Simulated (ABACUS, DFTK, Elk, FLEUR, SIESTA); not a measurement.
Equation of state of PbF2 under PBEsol

```
Pb F
1.0
     0.00000    2.96366    2.96366
     2.96366    0.00000    2.96366
     2.96366    2.96366    0.00000
Pb F
1 2
Cartesian
  0.0000 0.0000 0.0000
  4.4455 4.4455 4.4455
  1.4818 1.4818 1.4818
```

The cell was scaled at fixed shape and fractions and run with SIESTA, files PseudoDojo sr-pbesol-0.4.1-standard, DZP (energy shift 0.003 Ry; two zetas on semicore shells); PBEsol, k mesh 8 × 8 × 8 on the cell of 3 atoms, fermi-dirac occupations of 0.05 eV, no spin polarisation, no spin-orbit coupling. Energies are those that the program minimises, any entropy of the smearing included.

```tsv
V (Å³/atom)	energy over the lowest row (meV/atom)
16.3125	10.360
16.6596	3.165
17.0067	0.000
17.3538	?
17.7008	3.940
18.0479	10.661
18.3950	19.835
```

Task: Fit the third-order Birch-Murnaghan form, give V0, B0 and B′, and predict the energy left open.

Result: With y = (V0/V)^(2/3), E = E0 + (9 V0 B0/16) [(y - 1)³ B′ + (y - 1)² (6 - 4y)]. Least squares through the rows shown give V0 = 17.1395 Å³/atom, E0 = -0.286 meV, B0 = 78.83 GPa (1 eV/Å³ = 160.218 GPa) and B′ = 3.93, with a largest miss of 0.068 meV, so B0 and B′ are loose. At V = 17.3538 the form with these constants gives 0.360 meV; the run gave 0.287 meV an atom. Other set-ups at this level, from all their volumes (Å³/atom, GPa): ABACUS, PseudoDojo NC SR 0.4.1 PBEsol standard, plane waves: V0 17.115, B0 76.52; DFTK, PseudoDojo SR PBEsol 0.4.1 standard (PBEsol): V0 17.115, B0 76.57; Elk, all-electron APW+lo, large basis: V0 17.102, B0 76.01; FLEUR, all-electron, FLAPW: V0 17.096, B0 74.22.

Wall-clock times with 3 atoms in the input, where recorded: PBEsol equation of state in SIESTA, 4.4 min on one thread. The hosts were shared, so the times are rough.
